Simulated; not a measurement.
# Ni3Sn2S2: further runs on the relaxed cell, part 2 of 3

Aim: for Ni3Sn2S2, relax it again with other functionals.

DFT PBE, scalar-relativistic, plane waves, PAW. Earlier steps stand in the parts before. Steps at another level of theory say so in their titles or inputs.

**3. The cell under PBE+D3(BJ)**

input.yaml

```yaml
crystal:
  lattice:
    - [2.7809469875, 1.6055804918, 4.4010200181]
    - [-2.7809469875, 1.6055804918, 4.4010200181]
    - [0.0, -3.2111609837, 4.4010200181]
  atoms:
    - { symbol: Ni, position: [0.0, 0.5, 0.5] }
    - { symbol: Ni, position: [0.5, 0.0, 0.5] }
    - { symbol: Ni, position: [0.5, 0.5, 0.0] }
    - { symbol: Sn, position: [0.5, 0.5, 0.5] }
    - { symbol: Sn, position: [0.0, 0.0, 0.0] }
    - { symbol: S, position: [0.2212989521, 0.2212989521, 0.2212989521] }
    - { symbol: S, position: [0.7787010479, 0.7787010479, 0.7787010479] }
basis:
  ecutwfc: 420
kpoints:
  mp_grid: { grid: [9, 9, 9] }
hamiltonian:
  xc: pbe
  dispersion: d3bj
scf:
  occupations: { method: gaussian, width: 0.1 }
output:
  forces: true
  stress: true
  eigenvalues: true
  write_density: true
  write_potential: true
  elf: true
  volumetric_format: npy
relax:
  adjacent_minimum: "off"
  f_tol: 0.005
  max_steps: 50
  cell: { stress_tol: 0.05 }
```

Launch:

```console
> dft run input.yaml --threads 2 --pin off --max-ram 5120MiB --backend cpu --events-out ev --progress --plain --runs-dir out
```

The program printed:

```text
Warning: RAYON_NUM_THREADS=2 ignored (pool sized by the plan → 2); use --threads N
Engine: dft, x86_64-unknown-linux-gnu
Pseudopotentials: kind: paw
Pseudopotential: Ni, paw, valence charge 18, recommended cutoff 420 eV (normal), Ni.paw
Pseudopotential: Sn, paw, valence charge 14, recommended cutoff 420 eV (normal), Sn.paw
Pseudopotential: S, paw, valence charge 6, recommended cutoff 420 eV (normal), S.paw
Functional definition: PBE
  parameter kappa = 0.804
  parameter beta = 0.06672455060314922
  exchange = pbe_x(kappa = kappa, mu = beta*pi^2/3)
  correlation = pbe_c(beta = beta)
Crystal: 7 atoms, lattice volume = 117.904 Å³
Basis set: ecut = 420 eV, 2295 PW (Γ), exchange–correlation on 80×80×80 points (8 copies of the dense FFT grid, shifted against one another)
Bands: 57, of which v1, the nominal top of the filled ones, is band 47 counted from 1 (46 counted from 0)
Symmetry: 12 space group operations
Space group: R-3m (ITA 166), of the structure as read, at distance tolerance 4.9e-5 Å
k-points: 85 of 729
Non-local potential: Ni, projectors of the file, l = 0: 3, l = 1: 2, l = 2: 3, l = 3: 1
Non-local potential: Sn, projectors of the file, l = 0: 2, l = 1: 2, l = 2: 2, l = 3: 2
Non-local potential: S, projectors of the file, l = 0: 2, l = 1: 2, l = 2: 2
PAW form: soft (Blöchl's): semilocal exchange-correlation on the pseudo side does not see the compensation charge
PAW one-centre angular grid: Ni, 590 points (default); XC on 64 Gauss nodes
PAW one-centre angular grid: Sn, 590 points (default); XC on 64 Gauss nodes
PAW one-centre angular grid: S, 110 points (default); XC on 64 Gauss nodes
Initial density: superposition of atomic densities (neutral atoms: chi_scale 0, normalization atom), corrected by the library's trained network
Initial wavefunctions: pseudopotential atomic-orbital guess
Functional: x = pbe(κ = 0.804, μ = 0.2195149727645171), c = pbe(β = 0.06672455060314922)
SCF iter   1: F=—  HF=-31377.218344 eV  |F-HF|=—  |Δ(HF+E_count)|=         —  Δρ=3.34e-3  dr2=3.86e-3  ethr=1.77e-3  ⟨swp⟩=7.3  Hψ=19240  notcnv=0  defer=27
preconditioner: auto → Kerker (q_TF=auto, 2.627 Å⁻¹)  [metal: Δε(μ)=0.004 eV  Ē_g=12.610 eV  σ=0.100 eV  W_gap=0.02  n_scr=26 (ndim 8)  ℏωp=28.6 eV  f_vac=0.000  D(μ)=4.20/eV (n_scr^D=26)]
SCF iter   2: F=—  HF=-31377.217616 eV  |F-HF|=—  |Δ(HF+E_count)|=   7.28e-4  Δρ=1.49e-3  dr2=6.89e-4  ethr=4.11e-6  ⟨swp⟩=2.0  Hψ=9573  notcnv=0  defer=32
SCF iter   3: F=—  HF=-31377.217884 eV  |F-HF|=—  |Δ(HF+E_count)|=   2.68e-4  Δρ=4.87e-4  dr2=1.23e-4  ethr=7.33e-7  ⟨swp⟩=2.0  Hψ=5933  notcnv=0  defer=32
SCF iter   4: F=—  HF=-31377.217970 eV  |F-HF|=—  |Δ(HF+E_count)|=   8.57e-5  Δρ=1.14e-4  dr2=1.36e-5  ethr=1.30e-7  ⟨swp⟩=2.6  Hψ=6663  notcnv=0  defer=32
SCF iter   5: F=—  HF=-31377.217974 eV  |F-HF|=—  |Δ(HF+E_count)|=   4.47e-6  Δρ=3.75e-5  dr2=2.40e-6  ethr=1.44e-8  ⟨swp⟩=2.4  Hψ=6919  notcnv=0  defer=32
SCF iter   6: F=—  HF=-31377.217974 eV  |F-HF|=—  |Δ(HF+E_count)|=   9.12e-8  Δρ=2.51e-5  dr2=6.05e-7  ethr=2.55e-9  ⟨swp⟩=2.2  Hψ=6754  notcnv=0  defer=32
SCF iter   7: F=-31377.217974 eV  HF=-31377.217974 eV  |F-HF|=3.47e-8  |Δ(HF+E_count)|=   7.15e-8  Δρ=6.13e-6  dr2=4.33e-8  ethr=1.06e-10  ⟨swp⟩=10.8  Hψ=36443  notcnv=0
SCF 1 converged in 7 iterations: F = -31377.217974 eV  dr2 = 4.33e-8
relax step   1: F+E_penalty+E_count = -31377.21797407 eV  Δ(F+E_penalty+E_count) = +0.000e0 eV  max|allowed force component| = 2.209e-2 eV/Å  Δτ_max = 0.0000 Å  P = -3.440 GPa  Ω = 117.904 Å³  (7 SCF iters, dr2 threshold 1.00e-7 eV, accepted)
Crystal: 7 atoms, lattice volume = 110.768 Å³
Basis set: ecut = 420 eV, 2133 PW (Γ), exchange–correlation on 80×80×80 points (8 copies of the dense FFT grid, shifted against one another)
Initial density: handed on by an earlier stage of this run
Initial wavefunctions: those handed on with the density
iter 1 solved again at ethr=2.00e-4 eV; its pass at ethr=3.10e-3 eV (dr2=1.88e-1 eV) is discarded
SCF iter   1: F=—  HF=-31377.292623 eV  |F-HF|=—  |Δ(HF+E_count)|=         —  Δρ=1.10e-2  dr2=1.85e-1  ethr=2.00e-4  ⟨swp⟩=1.7  Hψ=22126  notcnv=0
preconditioner: auto → Kerker (q_TF=auto, 2.655 Å⁻¹)  [metal: Δε(μ)=0.007 eV  Ē_g=12.893 eV  σ=0.100 eV  W_gap=0.04  n_scr=26 (ndim 8)  ℏωp=29.5 eV  f_vac=0.000  D(μ)=3.39/eV (n_scr^D=20)]
SCF iter   2: F=—  HF=-31377.276442 eV  |F-HF|=—  |Δ(HF+E_count)|=   1.62e-2  Δρ=4.79e-3  dr2=5.58e-2  ethr=1.97e-4  ⟨swp⟩=2.0  Hψ=5183  notcnv=0
SCF iter   3: F=—  HF=-31377.267197 eV  |F-HF|=—  |Δ(HF+E_count)|=   9.25e-3  Δρ=2.13e-3  dr2=8.76e-3  ethr=5.94e-5  ⟨swp⟩=1.2  Hψ=4862  notcnv=0
SCF iter   4: F=—  HF=-31377.266034 eV  |F-HF|=—  |Δ(HF+E_count)|=   1.16e-3  Δρ=8.28e-4  dr2=6.57e-4  ethr=9.32e-6  ⟨swp⟩=2.1  Hψ=5884  notcnv=0
SCF iter   5: F=—  HF=-31377.265939 eV  |F-HF|=—  |Δ(HF+E_count)|=   9.48e-5  Δρ=1.93e-4  dr2=5.14e-5  ethr=6.99e-7  ⟨swp⟩=2.2  Hψ=7991  notcnv=0
SCF iter   6: F=—  HF=-31377.265937 eV  |F-HF|=—  |Δ(HF+E_count)|=   1.59e-6  Δρ=5.77e-5  dr2=5.35e-6  ethr=5.47e-8  ⟨swp⟩=2.0  Hψ=8224  notcnv=0
SCF iter   7: F=—  HF=-31377.265937 eV  |F-HF|=—  |Δ(HF+E_count)|=   5.30e-7  Δρ=3.16e-5  dr2=1.16e-6  ethr=7.45e-10  ⟨swp⟩=12.2  Hψ=45094  notcnv=0
SCF iter   8: F=-31377.265937 eV  HF=-31377.265937 eV  |F-HF|=4.36e-8  |Δ(HF+E_count)|=   9.63e-8  Δρ=6.87e-6  dr2=7.43e-8  ethr=7.45e-10  ⟨swp⟩=8.4  Hψ=32377  notcnv=0
SCF 2 converged in 8 iterations: F = -31377.265937 eV  dr2 = 7.43e-8
relax step   2: F+E_penalty+E_count = -31377.26593653 eV  Δ(F+E_penalty+E_count) = -4.796e-2 eV  max|allowed force component| = 2.016e-1 eV/Å  Δτ_max = 0.0629 Å  P = +1.131 GPa  Ω = 110.768 Å³  energy of the carried Pulay correction = +2.266e-3 eV  (8 SCF iters, dr2 threshold 7.00e-7 eV, accepted)
Crystal: 7 atoms, lattice volume = 112.685 Å³
Basis set: ecut = 420 eV, 2175 PW (Γ), exchange–correlation on 80×80×80 points (8 copies of the dense FFT grid, shifted against one another)
iter 1 solved again at ethr=1.91e-5 eV; its pass at ethr=3.10e-3 eV (dr2=1.80e-2 eV) is discarded
SCF iter   1: F=—  HF=-31377.285272 eV  |F-HF|=—  |Δ(HF+E_count)|=         —  Δρ=3.67e-3  dr2=1.80e-2  ethr=1.91e-5  ⟨swp⟩=1.4  Hψ=25168  notcnv=0
preconditioner: auto → Kerker (q_TF=auto, 2.647 Å⁻¹)  [metal: Δε(μ)=0.007 eV  Ē_g=12.800 eV  σ=0.100 eV  W_gap=0.04  n_scr=26 (ndim 8)  ℏωp=29.3 eV  f_vac=0.000  D(μ)=3.87/eV (n_scr^D=26)]
SCF iter   2: F=—  HF=-31377.283802 eV  |F-HF|=—  |Δ(HF+E_count)|=   1.47e-3  Δρ=1.61e-3  dr2=5.06e-3  ethr=1.91e-5  ⟨swp⟩=1.0  Hψ=4845  notcnv=0
SCF iter   3: F=—  HF=-31377.283058 eV  |F-HF|=—  |Δ(HF+E_count)|=   7.44e-4  Δρ=6.63e-4  dr2=7.90e-4  ethr=5.38e-6  ⟨swp⟩=1.1  Hψ=4856  notcnv=0
SCF iter   4: F=—  HF=-31377.282963 eV  |F-HF|=—  |Δ(HF+E_count)|=   9.51e-5  Δρ=2.28e-4  dr2=6.09e-5  ethr=8.41e-7  ⟨swp⟩=2.0  Hψ=5626  notcnv=0
SCF iter   5: F=—  HF=-31377.282950 eV  |F-HF|=—  |Δ(HF+E_count)|=   1.28e-5  Δρ=5.62e-5  dr2=4.42e-6  ethr=6.48e-8  ⟨swp⟩=2.0  Hψ=7004  notcnv=0
SCF iter   6: F=-31377.282950 eV  HF=-31377.282950 eV  |F-HF|=2.59e-7  |Δ(HF+E_count)|=   2.82e-8  Δρ=1.98e-5  dr2=6.51e-7  ethr=7.45e-10  ⟨swp⟩=11.4  Hψ=42609  notcnv=0
SCF 3 converged in 6 iterations: F = -31377.282950 eV  dr2 = 6.51e-7
  Residual-converged pass: ⟨swp⟩=1.0  Hψ=5188  notcnv=0  max |occ|·‖R‖ = 7.1e-9 eV (tolerance 1.0e-8 eV)  dr2=6.51e-7  dr2_onsite=1.41e-7  max |Δocc| = 5.1e-10
relax step   3: F+E_penalty+E_count = -31377.28294962 eV  Δ(F+E_penalty+E_count) = -1.701e-2 eV  max|allowed force component| = 2.639e-2 eV/Å  Δτ_max = 0.0263 Å  P = -0.206 GPa  Ω = 112.685 Å³  energy of the carried Pulay correction = +1.643e-3 eV  (6 SCF iters, dr2 threshold 7.00e-7 eV, accepted)
[... 11 lines left out ...]
relax step   4: F+E_penalty+E_count = -31377.28289598 eV  Δ(F+E_penalty+E_count) = +5.364e-5 eV  max|allowed force component| = 8.727e-2 eV/Å  Δτ_max = 0.0082 Å  P = -0.404 GPa  Ω = 112.543 Å³  energy of the carried Pulay correction = +1.689e-3 eV  (6 SCF iters, dr2 threshold 1.94e-7 eV, rejected (line search))
[... 13 lines left out ...]
relax step   5: F+E_penalty+E_count = -31377.28341920 eV  Δ(F+E_penalty+E_count) = -4.696e-4 eV  max|allowed force component| = 1.251e-2 eV/Å  Δτ_max = 0.0024 Å  P = -0.098 GPa  Ω = 112.466 Å³  energy of the carried Pulay correction = +1.714e-3 eV  (9 SCF iters, accepted)
[... 12 lines left out ...]
relax step   6: F+E_penalty+E_count = -31377.28367303 eV  Δ(F+E_penalty+E_count) = -2.538e-4 eV  max|allowed force component| = 1.067e-3 eV/Å  Δτ_max = 0.0025 Å  P = +0.003 GPa  Ω = 112.236 Å³  energy of the carried Pulay correction = +1.788e-3 eV  (6 SCF iters, dr2 threshold 5.76e-8 eV, accepted)
Basis set: ecut = 420 eV, 2175 PW (Γ), exchange–correlation on 72×72×72 points (8 copies of the dense FFT grid, shifted against one another)
Initial wavefunctions: pseudopotential atomic-orbital guess (no wavefunctions were taken with the density)
iter 1 solved again at ethr=6.47e-7 eV; its pass at ethr=3.10e-3 eV (dr2=6.08e-4 eV) is discarded
SCF iter   1: F=—  HF=-31377.281700 eV  |F-HF|=—  |Δ(HF+E_count)|=         —  Δρ=6.32e-5  dr2=7.67e-7  ethr=6.47e-7  ⟨swp⟩=3.0  Hψ=30811  notcnv=0
eigensolver tolerance schedule: the retry pair's looser diagonalisation over-reported the residual by 791.76 of it (diagonalisation noise at 0.20 of the residual, at the tolerance the schedule requests for it); recorded, not acted on — ethr = c·dr2/N_el stays at c = 1.0e-1
preconditioner: auto → Kerker (q_TF=auto, 2.649 Å⁻¹)  [metal: Δε(μ)=0.009 eV  Ē_g=12.819 eV  σ=0.100 eV  W_gap=0.05  n_scr=26 (ndim 8)  ℏωp=29.3 eV  f_vac=0.000  D(μ)=3.78/eV (n_scr^D=26)]
SCF iter   2: F=—  HF=-31377.281678 eV  |F-HF|=—  |Δ(HF+E_count)|=   2.21e-5  Δρ=7.01e-5  dr2=3.23e-6  ethr=8.16e-10  ⟨swp⟩=2.3  Hψ=9128  notcnv=0
SCF iter   3: F=—  HF=-31377.281678 eV  |F-HF|=—  |Δ(HF+E_count)|=   3.59e-7  Δρ=1.33e-5  dr2=1.01e-7  ethr=8.16e-10  ⟨swp⟩=2.1  Hψ=6730  notcnv=0
SCF iter   4: F=—  HF=-31377.281678 eV  |F-HF|=—  |Δ(HF+E_count)|=   1.26e-8  Δρ=2.38e-6  dr2=2.28e-9  ethr=1.07e-10  ⟨swp⟩=2.0  Hψ=8607  notcnv=0
SCF iter   5: F=—  HF=-31377.281678 eV  |F-HF|=—  |Δ(HF+E_count)|=   6.60e-9  Δρ=1.31e-6  dr2=1.69e-9  ethr=2.42e-12  ⟨swp⟩=2.0  Hψ=8859  notcnv=0
SCF iter   6: F=—  HF=-31377.281678 eV  |F-HF|=—  |Δ(HF+E_count)|=  9.82e-11  Δρ=3.05e-7  dr2=1.09e-10  ethr=1.80e-12  ⟨swp⟩=2.0  Hψ=6239  notcnv=0
SCF iter   7: F=-31377.281678 eV  HF=-31377.281678 eV  |F-HF|=3.64e-12  |Δ(HF+E_count)|=  3.64e-11  Δρ=4.71e-8  dr2=4.25e-12  ethr=1.00e-12  ⟨swp⟩=6.3  Hψ=22938  notcnv=0
SCF 7 converged in 7 iterations: F = -31377.281678 eV  dr2 = 4.25e-12
relax step   7: F+E_penalty+E_count = -31377.28167753 eV  Δ(F+E_penalty+E_count) = +1.995e-3 eV  max|allowed force component| = 1.099e-3 eV/Å  Δτ_max = 0.0000 Å  P = +0.017 GPa  Ω = 112.236 Å³  stress off target by 2.89e-2 GPa  SCF on the basis re-selected at this cell (its energy is not comparable with the rows above)  (7 SCF iters)
basis re-selected at this cell: Δ(F+E_penalty+E_count) = +1.995e-3 eV, ΔP = +0.014 GPa vs the last step (what re-selecting the basis moved, of the pressure what is left beyond the Pulay correction that the steps carried, after the strain that the cell walked since its last selection, with what the two solves' SCF thresholds leave and, on support functions, any second-order correction that the steps lacked; it is no measure of the basis error at this ecutwfc). The dense FFT grid was sized anew with the basis: this SCF ran on 36×36×36 points, the steps before it on 40×40×40, so part of this shift can come from that change (see relax.cell in the input reference). This SCF's stress stands 2.89e-2 GPa from its target on what of the cell is left free (relax.cell.stress_tol is 5.00e-2 GPa) and its largest allowed force component is 1.10e-3 eV/Å (relax.f_tol is 5.00e-3 eV/Å): within both
SCF converged after 7 iterations
Free energy (F): -31377.281678 eV
Harris-Foulkes:  -31377.281678 eV  (|F-HF|=3.64e-12)
Internal energy: -31377.262796 eV  (E = F + TS)
E sigma→0 (E₀):  -31377.272237 eV
Entropy (-TS):   -0.018881 eV (-2.697 meV/atom)
Fermi energy:    13.462536 eV
--- Per-component energies (eV) ---
  E_band       = -1139.763566
  E_kinetic    = 1446.739789
  E_local      = -15888.263204  (includes V_loc(G=0)·N_el)
  E_nonlocal   = 1912.142913
  E_hartree    = 7204.164827
  E_xc         = -1216.495844
  E_vxc        = -698.986708  (∫ρ·V_xc dr)
  E_paw        = -14375.429698  (= ΣΔE_a)
  E_vpaw       = -2319.727576  (= ΣTr[D̂ρ^β])
  E_aug_tail   = 0.001663  (compensation charges beyond the density's cutoff)
  E_ewald      = -10457.147007
  E_disp       = -2.976234  (pairwise vdW)
  E_smearing   = -0.018881  (= −TS)
  E_closure    = 0.000000  (closes the sum)
  Σ components = -31377.281678   (vs F -31377.281678, Δ=0.00e0)
--- Forces (eV/Å), atoms counted from 1 ---
  atom   1  Ni     0.00000000     0.00000000    -0.00000000
  atom   2  Ni    -0.00000000     0.00000000     0.00000000
  atom   3  Ni     0.00000000    -0.00000000     0.00000000
  atom   4  Sn     0.00000000     0.00000000    -0.00000000
  atom   5  Sn    -0.00000000    -0.00000000     0.00000000
  atom   6  S      0.00000000    -0.00000000     0.00109868
  atom   7  S     -0.00000000     0.00000000    -0.00109868
  max |Σ_I F_I| component: 1.36e-29 eV/Å
--- Stress (GPa, compression-positive) ---
        0.011189       0.000000      -0.000000
        0.000000       0.011189      -0.000000
       -0.000000      -0.000000       0.028927
  P = ⅓ Tr σ = 0.0171 GPa (0.171 kbar)
--- Band table (eV; the first three rows and the last of 85) ---
  k-point 0: bands = ["-89.8292", "-89.8244", "-89.8244", "-50.5143", "-50.4854", "-50.4854", "-50.1751", "-50.1490", "-50.1490", "-50.0946", "-50.0946", "-50.0771", "-8.2342", "-8.2342", "-8.1776", "-8.1776", "-8.1594", "-8.1251", "-8.0740", "-8.0740", "-8.0065", "-8.0065", "-1.5005", "0.2343", "5.1184", "6.7450", "7.5131", "7.5521", "7.5521", "8.6699", "9.5988", "9.5988", "10.6681", "10.6681", "10.6789", "10.7960", "10.7960", "11.1105", "11.3050", "11.3050", "11.6259", "11.6259", "11.9642", "12.0438", "12.0438", "12.7042", "13.0299", "13.1128", "13.1128", "13.6398", "16.6182", "16.6182", "16.7246", "16.7246", "17.7062", "21.4511", "23.2703"]
  k-point 1: bands = ["-89.8291", "-89.8246", "-89.8244", "-50.5134", "-50.4862", "-50.4854", "-50.1744", "-50.1496", "-50.1488", "-50.0948", "-50.0943", "-50.0776", "-8.2339", "-8.2337", "-8.1766", "-8.1761", "-8.1581", "-8.1257", "-8.0748", "-8.0747", "-8.0067", "-8.0062", "-1.4477", "0.1877", "5.0880", "6.6046", "7.4618", "7.5707", "7.5808", "8.6653", "9.4585", "9.6740", "10.4944", "10.5857", "10.6720", "10.7650", "10.8463", "11.2109", "11.3333", "11.3571", "11.6567", "11.7283", "11.9649", "12.0745", "12.0936", "12.7506", "13.0708", "13.1653", "13.4212", "13.7250", "16.3149", "16.3331", "16.8901", "17.1972", "17.7287", "21.2638", "22.6914"]
  k-point 2: bands = ["-89.8287", "-89.8249", "-89.8244", "-50.5112", "-50.4882", "-50.4854", "-50.1724", "-50.1513", "-50.1484", "-50.0954", "-50.0933", "-50.0791", "-8.2331", "-8.2325", "-8.1740", "-8.1725", "-8.1546", "-8.1275", "-8.0769", "-8.0764", "-8.0074", "-8.0055", "-1.2945", "0.0502", "5.0172", "6.1890", "7.3964", "7.6348", "7.8230", "8.5899", "9.1148", "9.7542", "10.2959", "10.4682", "10.5769", "10.7419", "10.9261", "11.2949", "11.4436", "11.4952", "11.7278", "11.9015", "11.9602", "12.0953", "12.1995", "12.8957", "13.0506", "13.3549", "13.8966", "14.3509", "15.8200", "16.0712", "17.0363", "17.9381", "18.0572", "20.7554", "21.7374"]
  k-point 84: bands = ["-89.8291", "-89.8246", "-89.8244", "-50.5135", "-50.4862", "-50.4854", "-50.1745", "-50.1496", "-50.1489", "-50.0948", "-50.0943", "-50.0776", "-8.2296", "-8.2291", "-8.1626", "-8.1618", "-8.1478", "-8.1321", "-8.0801", "-8.0797", "-8.0105", "-8.0101", "-0.6591", "-0.4588", "4.3782", "5.5238", "7.6129", "7.7459", "8.5548", "8.7002", "8.7483", "9.3660", "9.3959", "10.4354", "10.6286", "10.6941", "10.7116", "11.1548", "11.6360", "11.6438", "11.9216", "11.9388", "11.9791", "12.5601", "12.6397", "13.0844", "13.3100", "13.4258", "14.8290", "15.8876", "16.6356", "16.6515", "16.8638", "18.7338", "19.0187", "19.9054", "20.5026"]
--- Relaxed structure (6 steps of the walk, 5 accepted, 1 SCFs on fresh bases) ---
  F+E_penalty+E_count = -31377.28167753 eV   max|allowed force component| = 1.099e-3 eV/Å   (the final SCF, on the basis selected at the relaxed cell)
  cell:  # Å, volume = 112.2357 Å³
    - [2.7301535266598727, 1.5762548735296225, 4.3467659358137585]
    - [-2.7301535266598727, 1.5762548735296225, 4.3467659358137585]
    - [1.0083993546997165e-32, -3.152509747108629, 4.346765935795851]
  atoms:
    - { symbol: Ni, position: [0.0, 0.5, 0.4999999999999999] }
    - { symbol: Ni, position: [0.5, 0.0, 0.4999999999999999] }
    - { symbol: Ni, position: [0.5, 0.5, -5.551115123125783e-17] }
    - { symbol: Sn, position: [0.5000000000000001, 0.5000000000000001, 0.4999999999999999] }
    - { symbol: Sn, position: [-1.2200313030822887e-19, -1.2200313030823773e-19, -1.220031303064038e-19] }
    - { symbol: S, position: [0.2181573935012787, 0.2181573935012787, 0.21815739350127863] }
    - { symbol: S, position: [0.7818426064987215, 0.7818426064987215, 0.7818426064987214] }
```

Run time: 4.9 min. Hardware: 2 threads of Intel Xeon at 2.50GHz (Skylake/Cascade Lake), shared host; peak memory 0.78 GiB.

Step by step:

| step | E - E(step 1) (eV/cell) | largest force component (eV/Å) | pressure (GPa) | volume (Å³) |
| --- | --- | --- | --- | --- |
| 1 | 0.0000 | 0.0221 | -3.44 | 117.90 |
| 2 | -0.0480 | 0.2016 | 1.13 | 110.77 |
| 3 | -0.0650 | 0.0264 | -0.21 | 112.69 |
| 4 | -0.0649 | 0.0873 | -0.40 | 112.54 |
| 5 | -0.0654 | 0.0125 | -0.10 | 112.47 |
| 6 | -0.0657 | 0.0011 | 0.00 | 112.24 |
| 7 | -0.0637 | 0.0011 | 0.02 | 112.24 |

Step 1 is the start. Step 7 repeats the geometry before it on a plane-wave basis chosen anew for that cell, so its energy need not be comparable with the rows above. Step 4 was tried and not accepted.

Lengths and angles in the start's conventional setting:

|  | before | after | change |
| --- | --- | --- | --- |
| a (Å) | 5.562 | 5.460 | -1.8 % |
| b (Å) | 5.562 | 5.460 | -1.8 % |
| c (Å) | 13.203 | 13.040 | -1.2 % |
| volume (Å³/atom) | 16.84 | 16.03 | -4.8 % |
| shortest distance (Å) | 2.183 | 2.177 | -0.3 % |
| space group (0.01 Å) | R-3m | R-3m | same |

Forces and stress were held to the start's 12 operations: a distortion of lower symmetry was not tested.

Axes a, b and c in the maps are those of this run's conventional cell (a, b, c = 5.460, 5.460, 13.040 Å).

Density in a lattice plane of the grid's cell (edges 5.46 and 13.04 Å, at 0.000 of the third edge), which holds Ni and Sn and S.

Values in e/Å³, 12 rows by 6 columns:
```
 0.40  0.14  0.14  0.35  0.14  0.14
 1.15  0.33  0.07  0.12  0.07  0.33
 0.84  0.61  0.14  0.11  0.14  0.61
 0.23  0.58  0.58  0.21  0.58  0.58
 0.45  0.25  0.14  0.11  0.14  0.25
16.52  0.80  0.07  0.04  0.07  0.80
 0.45  0.25  0.14  0.11  0.14  0.25
 0.23  0.58  0.58  0.21  0.58  0.58
 0.84  0.61  0.14  0.11  0.14  0.61
 1.15  0.33  0.07  0.12  0.07  0.33
 0.40  0.14  0.14  0.35  0.14  0.14
16.61  0.85  0.68 55.28  0.68  0.85
```
Columns run along the first of these edges and rows up along the second, over one cell in 6 and 12 even steps from the bottom left corner. Atoms in the plane (fractional): Ni at (0.50, 0.00), Sn at (1.00, 0.50), Sn at (0.00, 0.00), S at (1.00, 0.22), S at (1.00, 0.78).

ELF in the same plane.

Ten even steps from '0' (0.00) to '9' (0.90):
```
2332232233
2211222112
9930121039
2871111178
3862222268
6412232214
2122232221
3322212223
1331111133
0131000131
1331111133
3322212223
2122232221
6412232214
3862222268
2871111178
9930121039
2211222112
2332232233
0132383231
```
Columns run along the first of these edges and rows up along the second, over one cell in 10 and 20 even steps from the bottom left corner. Atoms in the plane (fractional): Ni at (0.50, 0.00), Sn at (1.00, 0.50), Sn at (0.00, 0.00), S at (1.00, 0.22), S at (1.00, 0.78).

Both are smooth fields of the valence electrons: close to the nuclei they are not physical.

Outside the cores ELF peaks at 0.91 in the shell around S, 0.9 Å from S; 0.86 beside S, off the lines to its neighbours, 0.8 Å from S.

(Continued in part 3 of 3.)
